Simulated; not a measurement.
## PIr$_{2}$ under pressure

Computed with DFT PBEsol, scalar-relativistic, plane waves, PAW. Plane waves to 420 eV; Γ-centred k mesh 14×14×14; Fermi-Dirac smearing of 0.15 eV. No spin polarisation. Phonons by linear response, acoustic sum rule imposed.

Relaxed structure:
```cif
data_structure
_symmetry_space_group_name_H-M 'P 1'
_symmetry_Int_Tables_number 1
_cell_length_a 3.9130
_cell_length_b 3.9130
_cell_length_c 3.9130
_cell_angle_alpha 60.000
_cell_angle_beta 60.000
_cell_angle_gamma 60.000
_cell_volume 42.37
loop_
_atom_site_label
_atom_site_type_symbol
_atom_site_fract_x
_atom_site_fract_y
_atom_site_fract_z
_atom_site_occupancy
P1 P 0.00000 0.00000 0.00000 1
Ir1 Ir 0.25000 0.25000 0.25000 1
Ir2 Ir 0.75000 0.75000 0.75000 1
```

In a metal, frequencies and elastic constants depend on the k mesh and the smearing, soft modes and shear constants most. Spin–orbit coupling is left out, which matters for heavy elements.

The cell is relaxed again at 3 and 10 GPa. How do volume, gap and optical modes at Γ (cm⁻¹, counted from the lowest optical one; a degenerate one stands once) change?

Results:

```tsv
	0 GPa	3 GPa	10 GPa
V/V0	1.000	0.990	0.970
gap (eV)	0.00	0.00	0.00
mode 1	184	188	197
mode 4	329	338	356
```

Run times: 3 timed runs behind this (PBEsol phonon) took 65 to 76 s of wall time each, on one thread of Arm Neoverse V1 or Arm Neoverse V2. Launch command: `dft run input.yaml --threads 1 --pin off --max-ram 3072MiB --backend cpu --events-out ev --progress --plain --runs-dir out`. The hosts were shared with other jobs. The program was a development build.
